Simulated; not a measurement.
Input and command of a plane-wave DFT calculation:

```yaml
crystal:
  lattice:
    - [-3.6299990406, 0.0, 0.0]
    - [-1.8149995203, -3.1436713848, 0.0]
    - [-4.0837489206, -2.3577535386, 11.7]
  atoms:
    - { symbol: Zr, position: [-0.5625, -0.5625, 0.75] }
    - { symbol: Zr, position: [-0.1875, -0.1875, 0.25] }
    - { symbol: S, position: [-0.3226166667, -0.3226166667, 0.8746] }
    - { symbol: S, position: [0.0523833333, 0.0523833333, 0.3746] }
    - { symbol: S, position: [0.5726166667, 0.5726166667, 0.1254] }
    - { symbol: S, position: [0.1976166667, 0.1976166667, 0.6254] }
basis:
  ecutwfc: 420
kpoints:
  mp_grid: { grid: [8, 8, 3] }
hamiltonian:
  xc: pbesol
scf:
  occupations: { method: gaussian, width: 0.05 }
output:
  forces: true
  stress: true
  eigenvalues: true
  write_density: true
  write_potential: true
  elf: true
  volumetric_format: npy
```

```bash
dft run input.yaml --threads 2 --pin off --max-ram 5120MiB --backend cpu --events-out ev --progress --plain --runs-dir out
```

Processor: Arm Neoverse V1, 2 threads, on a host shared with other jobs.

Q: How long does it run, and how much memory does it take?

A: About 9.6 s on 2 threads of Arm Neoverse V1, with other jobs on the host, peak memory 0.5 GiB. It solves 30 bands at 57 k points (the mesh reduced by symmetry) with about 2565 plane waves, in 8 SCF iterations.
